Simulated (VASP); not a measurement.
# Zr2O3 (a cell with a defect) (Cubic zirconia) in VASP: a series of runs

Runs on Zr2O3 (a cell with a defect) (Cubic zirconia). Level: PBEsol. Tasks: single point.

Program: VASP 6.6.1. These are calculated values, not measurements. Logs are shortened: lines on timing, memory, paths and dates and some standing lists are left out, and cuts for length are marked.

**1. The crystal as given**

The cell holds a defect, 5 atoms: a = 7.170 Å, b = 3.585 Å, c = 3.585 Å, α = 60.00°, β = 60.00°, γ = 60.00°.

**2. Single point, PBEsol**

The input, INCAR:

```
SYSTEM = Zr2O3
  PREC = Accurate
  ENCUT = 520
  EDIFF = 1E-7
  ISMEAR = 0
  SIGMA = 0.1
  LREAL = .False.
  LASPH = .True.
  NELM = 100
  ALGO = Normal
  ISIF = 2
  LWAVE = .False.
  LCHARG = .False.
  GGA = PS
  NBANDS = 29
```

The input, KPOINTS:

```
regular mesh
0
Gamma
  5 5 5
  0 0 0
```

The input, POSCAR:

```
Zr2O3
1.0
    0.0000000000      5.0700000000      5.0700000000
    2.5350000000      0.0000000000      2.5350000000
    2.5350000000      2.5350000000      0.0000000000
Zr O
2 3
Direct
    0.0000000000      0.0000000000      0.0000000000
    0.5000000000      0.0000000000      0.0000000000
    0.3750000000      0.7500000000      0.7500000000
    0.6250000000      0.2500000000      0.2500000000
    0.9037352071      0.7308431953      0.7308431953
```

Potentials or basis: VASP PAW PBE potentials, release 64 (Zr_sv, O).

Started as:

```bash
> cat potpaw_PBE.64/Zr_sv/POTCAR potpaw_PBE.64/O/POTCAR > POTCAR
> mpirun -np 1 vasp_std > vasp.out
```

OUTCAR:

```text
SYSTEM = Zr2O3
   PREC = Accurate
   ENCUT = 520
   EDIFF = 1E-7
   ISMEAR = 0
   LREAL = .False.
   LASPH = .True.
   NELM = 100
   ISIF = 2
   GGA = PS

 ion  position               nearest neighbor table
   1  0.000  0.000  0.000-   5 2.15   5 2.15   5 2.15   4 2.20   3 2.20   2 3.59   2 3.59   2 3.59
                             2 3.59   2 3.59   2 3.59
   2  0.500  0.000  0.000-   3 2.20   3 2.20   3 2.20   4 2.20   4 2.20   4 2.20   5 2.36   1 3.59
                             1 3.59   1 3.59   1 3.59   1 3.59   1 3.59
   3  0.375  0.750  0.750-   1 2.20   2 2.20   2 2.20   2 2.20
   4  0.625  0.250  0.250-   2 2.20   2 2.20   1 2.20   2 2.20
   5  0.904  0.731  0.731-   1 2.15   1 2.15   1 2.15   2 2.36

  LATTYP: Found a trigonal (rhomboedric) cell.
 ALAT       =     6.2094564980
 COS(alpha) =     0.8333333333

  Lattice vectors:

 A1 = (   2.5350000000,  -2.5350000000,  -5.0700000000)
 A2 = (   5.0700000000,  -2.5350000000,  -2.5350000000)
 A3 = (   2.5350000000,  -5.0700000000,  -2.5350000000)

Analysis of symmetry for initial positions (statically):
=====================================================================
 Subroutine PRICEL returns:
 Original cell was already a primitive cell.

 Routine SETGRP: Setting up the symmetry group for a
 trigonal (rhombohedral) supercell.

 Subroutine GETGRP returns: Found  6 space group operations
 (whereof  6 operations were pure point group operations)
 out of a pool of 12 trial point group operations.

The static configuration has the point symmetry C_3v.

Analysis of symmetry for dynamics (positions and initial velocities):
=====================================================================
 Subroutine PRICEL returns:
 Original cell was already a primitive cell.

 Routine SETGRP: Setting up the symmetry group for a
 trigonal (rhombohedral) supercell.

 Subroutine GETGRP returns: Found  6 space group operations
 (whereof  6 operations were pure point group operations)
 out of a pool of 12 trial point group operations.

The dynamic configuration has the point symmetry C_3v.

 Subroutine INISYM returns: Found  6 space group operations
 (whereof  6 operations are pure point group operations),
 and found     1 'primitive' translations

----------------------------------------------------------------------------------------

                                     Primitive cell

  volume of cell :      65.1619

  direct lattice vectors                    reciprocal lattice vectors
     0.000000000  5.070000000  5.070000000    -0.098619329  0.098619329  0.098619329
     2.535000000  0.000000000  2.535000000     0.197238659 -0.197238659  0.197238659
     2.535000000  2.535000000  0.000000000     0.197238659  0.197238659 -0.197238659

  length of vectors
     7.170062761  3.585031381  3.585031381     0.170813689  0.341627378  0.341627378

  position of ions in fractional coordinates (direct lattice)
     0.000000000  0.000000000  0.000000000
     0.500000000  0.000000000  0.000000000
     0.375000000  0.750000000  0.750000000
     0.625000000  0.250000000  0.250000000
     0.903735207  0.730843195  0.730843195

  ion indices of the primitive-cell ions
   primitive index   ion index
                 1           1
                 2           2
                 3           3
                 4           4
                 5           5

----------------------------------------------------------------------------------------

 KPOINTS: regular mesh

Automatic generation of k-mesh.
 Grid dimensions read from file:
 generate k-points for:    5    5    5

 Generating k-lattice:

  Cartesian coordinates                     Fractional coordinates (reciprocal lattice)
    -0.019723866  0.019723866  0.019723866     0.200000000  0.000000000  0.000000000
     0.039447732 -0.039447732  0.039447732     0.000000000  0.200000000  0.000000000
     0.039447732  0.039447732 -0.039447732     0.000000000  0.000000000  0.200000000

  Length of vectors
     0.034162738  0.068325476  0.068325476

  Shift w.r.t. Gamma in fractional coordinates (k-lattice)
     0.000000000  0.000000000  0.000000000

 Subroutine IBZKPT returns following result:
 ===========================================

 Found     19 irreducible k-points:

 Following reciprocal coordinates:
            Coordinates               Weight
  0.000000  0.000000  0.000000      1.000000
  0.200000  0.000000  0.000000      2.000000
  0.400000  0.000000  0.000000      2.000000
  0.000000  0.200000  0.000000      6.000000
  0.200000  0.200000  0.000000      6.000000
  0.400000  0.200000  0.000000      6.000000
[... 11 lines left out ...]
  0.200000 -0.400000  0.200000      6.000000
 -0.400000 -0.400000  0.200000     12.000000
   k-points           NKPTS =     19   k-points in BZ     NKDIM =     19   number of bands    NBANDS=     29
   number of dos      NEDOS =    301   number of ions     NIONS =      5
   total plane-waves  NPLWV =  42336
   dimension x,y,z NGX =    54 NGY =   28 NGZ =   28
   dimension x,y,z NGXF=   108 NGYF=   56 NGZF=   56
   ions per type =               2   3
   NGX,Y,Z   is equivalent  to a cutoff of  12.52, 12.98, 12.98 a.u.
   NGXF,Y,Z  is equivalent  to a cutoff of  25.04, 25.97, 25.97 a.u.
 SYSTEM =  Zr2O3
   PREC   = accura    normal or accurate (medium, high low for compatibility)
   ISTART =      0    job   : 0-new  1-cont  2-samecut
   ICHARG =      2    charge: 1-file 2-atom 10-const
   ISPIN  =      1    spin polarized calculation?
   LNONCOLLINEAR =      F non collinear calculations
   LSORBIT =      F    spin-orbit coupling
   LASPH  =      T    aspherical Exc in radial PAW
   ENCUT  =  520.0 eV  38.22 Ry    6.18 a.u.  13.33  6.67  6.67*2*pi/ulx,y,z
   NELM   =    100;   NELMIN=  2; NELMDL= -5     # of ELM steps
   EDIFF  = 0.1E-06   stopping-criterion for ELM
   LREAL  =      F    real-space projection
   EDIFFG = 0.1E-05   stopping-criterion for IOM
   NSW    =      0    number of steps for IOM
   IBRION =     -1    ionic relax: 0-MD 1-quasi-New 2-CG
   NFREE  =      0    steps in history (QN), initial steepest desc. (CG)
   ISIF   =      2    stress and relaxation
   ISYM   =      2    0-nonsym 1-usesym 2-fastsym
   POTIM  = 0.5000    time-step for ionic-motion
   TEBEG  =    0.0;   TEEND  =   0.0 temperature during run
   PSTRESS=    0.0 pullay stress
   NELECT =      42.0000    total number of electrons
   NUPDOWN=      -1.0000    fix difference up-down
   EMIN   =  10.00;   EMAX   =-10.00  energy-range for DOS
   EFERMI =   0.00;   METHOD = LEGACY
   ISMEAR =     0;   SIGMA  =   0.10  broadening in eV -4-tet -1-fermi 0-gaus
   EFERMI_NEDOS =   21; number of points for ismear=-14 and -15
   IALGO  =     38    algorithm
   IMIX   =      4    mixing-type and parameters
     AMIX     =   0.40;   BMIX     =  1.00
     AMIX_MAG =   1.60;   BMIX_MAG =  1.00
  volume/ion in A,a.u.               =      13.03        87.95
  Fermi-wavevector in a.u.,A,eV,Ry     =   1.414143  2.672343 27.208933  1.999800
  Thomas-Fermi vector in A             =   2.535716
   LORBIT       =      0    0 simple, 1 ext, 2 COOP (PROOUT), +10 PAW based schemes
   GGA     = PS    functional components
   LHFCALC =     F    Hartree Fock is set to
   AEXX    =    0.0000 exact exchange contribution
   IVDW    =     0    specifies the selected vdW correction
   LEPSILON=     F    determine dielectric tensor
   LRPA    =     F    only Hartree local field effects (RPA)
 non-spin polarized calculation
 Gauss-broadening in eV      SIGMA  =   0.10
  energy-cutoff  :      520.00
  volume of cell :       65.16
 maximum number of plane-waves:      1779
 NGX is ok and might be reduce to    54
   NGX = 27   NGY = 13   NGZ = 13

 number of electron      41.9999995 magnetization

 Free energy of the ion-electron system (eV)
  ---------------------------------------------------
  ext. energy  EPLUGINS =         0.00000000
  ---------------------------------------------------
  free energy    TOTEN  =       -48.71912756 eV

  energy without entropy =      -48.71320713  energy(sigma->0) =      -48.71616734

 E-fermi :   9.5304     XC(G=0): -11.5335

 val. band max:        9.4534684884   @ k =  -0.4000   0.2000   0.0000
 cond. band min:       9.6204071305   @ k =  -0.4000  -0.4000   0.2000
 fundamental gap:      0.1669386421
 Fermi energy:         9.5303973715

 k-point     1 :       0.0000    0.0000    0.0000
  band No.  band energies     occupation
      1     -41.4627      2.00000
      2     -40.9964      2.00000
      3     -19.7473      2.00000
      4     -19.4323      2.00000
      5     -19.4323      2.00000
      6     -19.0806      2.00000
[... 21 lines left out ...]
     28      13.3581      0.00000
     29      13.3581      0.00000

 k-point     2 :       0.2000    0.0000    0.0000
  band No.  band energies     occupation
      1     -41.4624      2.00000
      2     -40.9968      2.00000
      3     -19.6987      2.00000
      4     -19.4316      2.00000
      5     -19.4316      2.00000
      6     -19.1409      2.00000
[... 21 lines left out ...]
     28      13.4734      0.00000
     29      13.4734      0.00000

 k-point     3 :       0.4000    0.0000    0.0000
  band No.  band energies     occupation
      1     -41.4618      2.00000
      2     -40.9975      2.00000
      3     -19.5854      2.00000
      4     -19.4305      2.00000
      5     -19.4305      2.00000
      6     -19.2729      2.00000
[... 21 lines left out ...]
     28      13.6539      0.00000
     29      13.6539      0.00000

 k-point     4 :       0.0000    0.2000    0.0000
  band No.  band energies     occupation
      1     -41.4503      2.00000
      2     -40.9863      2.00000
      3     -19.7265      2.00000
      4     -19.6052      2.00000
      5     -19.4665      2.00000
      6     -19.1353      2.00000
[... 437 lines left out ...]
     28      12.8076      0.00000
     29      13.3677      0.00000

 k-point    18 :       0.2000   -0.4000    0.2000
  band No.  band energies     occupation
      1     -41.4243      2.00000
      2     -40.9644      2.00000
      3     -20.0294      2.00000
      4     -19.6805      2.00000
      5     -19.5719      2.00000
      6     -19.2640      2.00000
[... 21 lines left out ...]
     28      12.7767      0.00000
     29      13.3537      0.00000

 k-point    19 :      -0.4000   -0.4000    0.2000
  band No.  band energies     occupation
      1     -41.4242      2.00000
      2     -40.9645      2.00000
      3     -19.9754      2.00000
      4     -19.7108      2.00000
      5     -19.5189      2.00000
      6     -19.3183      2.00000
[... 21 lines left out ...]
     28      12.8040      0.00000
     29      13.3739      0.00000

------------------------ aborting loop because EDIFF is reached ----------------------------------------

  FORCE on cell =-STRESS in cart. coord.  units (eV):
  Direction    XX          YY          ZZ          XY          YZ          ZX
  --------------------------------------------------------------------------------------
  -------------------------------------------------------------------------------------
  Total       -1.9708739     -1.9708739     -1.9708739      0.0611417     -0.0611417      0.0611417
  in kB      -48.4591206    -48.4591206    -48.4591206      1.5033297     -1.5033297      1.5033297
  external PRESSURE =     -48.4591206 kB  Pullay stress =       0.0000000 kB

 VOLUME and BASIS-vectors are now :
 -----------------------------------------------------------------------------
  energy-cutoff  :      520.00
  volume of cell :       65.16
      direct lattice vectors                 reciprocal lattice vectors
     0.000000000  5.070000000  5.070000000    -0.098619329  0.098619329  0.098619329
     2.535000000  0.000000000  2.535000000     0.197238659 -0.197238659  0.197238659
     2.535000000  2.535000000  0.000000000     0.197238659  0.197238659 -0.197238659

 POSITION                                       TOTAL-FORCE (eV/Angst)
 -----------------------------------------------------------------------------------
      0.00000      0.00000      0.00000        -0.483128      0.483128      0.483128
      0.00000      2.53500      2.53500         0.400602     -0.400602     -0.400602
      3.80250      3.80250      3.80250         0.349150     -0.349150     -0.349150
      1.26750      3.80250      3.80250        -0.269153      0.269153      0.269153
      3.70538      6.43463      6.43463         0.002529     -0.002529     -0.002529
 -----------------------------------------------------------------------------------
    total drift:                               -0.000105      0.000094      0.000094

  FREE ENERGIE OF THE ION-ELECTRON SYSTEM (eV)
  ---------------------------------------------------
  free  energy   TOTEN  =       -48.7191275603 eV

  energy  without entropy=      -48.7132071295  energy(sigma->0) =      -48.71616734
```

It took 39 s on 1 thread of Intel Xeon Platinum 8488C (Sapphire Rapids), shared host; peak memory 0.2 GiB.

Results:

- Free energy: -48.7191 eV
- Pressure: -4.8 GPa
- Largest force: 0.837 eV/Å
- Band gap on the k mesh: 0.17 eV, indirect (least direct gap 0.42 eV)

Forces in eV/Å, atoms in the order of the input:
```
Zr  -0.483  0.483  0.483
Zr   0.401 -0.401 -0.401
O    0.349 -0.349 -0.349
O   -0.269  0.269  0.269
O    0.003 -0.003 -0.003
```

Stress tensor (GPa, compression positive):
```
-4.85  0.15  0.15
 0.15 -4.85 -0.15
 0.15 -0.15 -4.85
```

Levels at points of the mesh, in eV from the valence-band top:
```csv
k point,band 18,band 19,band 20,band 21,band 22,band 23,band 24,band 25
"(0.00, 0.00, 0.00)",-4.57,-4.45,-4.45,-1.11,0.36,0.36,1.15,1.15
```

Caveat: the k mesh is coarse (spacing up to 0.43 Å⁻¹), so the values aren't converged; the PAW data sets were made with another functional, which shifts forces and pressure a little.

(Part 1 of 2 ends here.)
